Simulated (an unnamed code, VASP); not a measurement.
## Two plane-wave programs on Cu2O (Cuprite)

```
Cu O
1.0
     4.26000    0.00000    0.00000
     0.00000    4.26000    0.00000
     0.00000    0.00000    4.26000
Cu O
4 2
Direct
  0.75000 0.25000 0.75000
  0.75000 0.75000 0.25000
  0.25000 0.75000 0.75000
  0.25000 0.25000 0.25000
  0.50000 0.50000 0.50000
  0.00000 0.00000 0.00000
```

Alike in both runs: task relaxation of cell and atoms; functional PBE; k mesh 6 × 6 × 6; occupations fermi-dirac, width 0.05 eV; no spin polarisation.

```csv
,VASP,unnamed code
version,VASP 6.6.1,unnamed code
potentials or method,"VASP PAW PBE potentials, release 64 (Cu, O)",unnamed-code PAW
plane-wave cutoff (eV),580,420
valence electrons in the cell,56,88
```

The unnamed code gave:

| Property | Result |
| --- | --- |
| relaxed volume (Å³/atom) | 13.24 |
| relaxed cell length with the largest relative difference (Å) | 4.298 |
| energy change over the relaxation (meV/atom) | -3 |

What did VASP give for the same quantities?

Relaxed volume (Å³/atom): 13.33; relaxed cell length with the largest relative difference (Å): 4.308; energy change over the relaxation (meV/atom): -5.

The two sets of potentials don't hold the same shells in valence.

Caveats: the plane-wave basis is chosen anew once the cell has moved, so the energies of steps on either side of that aren't comparable (unnamed code); the pressure holds a Pulay correction of +0.4 GPa for the finite cutoff (unnamed code); the run has no spin polarisation (unnamed code). A k mesh can miss the band edges. Zero-point motion and thermal expansion aren't in these numbers. PBE usually gives volumes a little too large and moduli too small.

Time and hardware:

- unnamed code: 32 s of wall time on 2 threads of an Intel Xeon at 2.5 GHz (Skylake/Cascade Lake), started by `dft run input.yaml --threads 2 --pin off --max-ram 5632MiB --backend cpu --events-out ev --progress --plain --runs-dir out`.

Each run was timed once on a host shared with other jobs, which can slow it. The unnamed code's time covers its whole relaxation, of 7 steps. The unnamed code was a development build. These times show the scale of the cost.
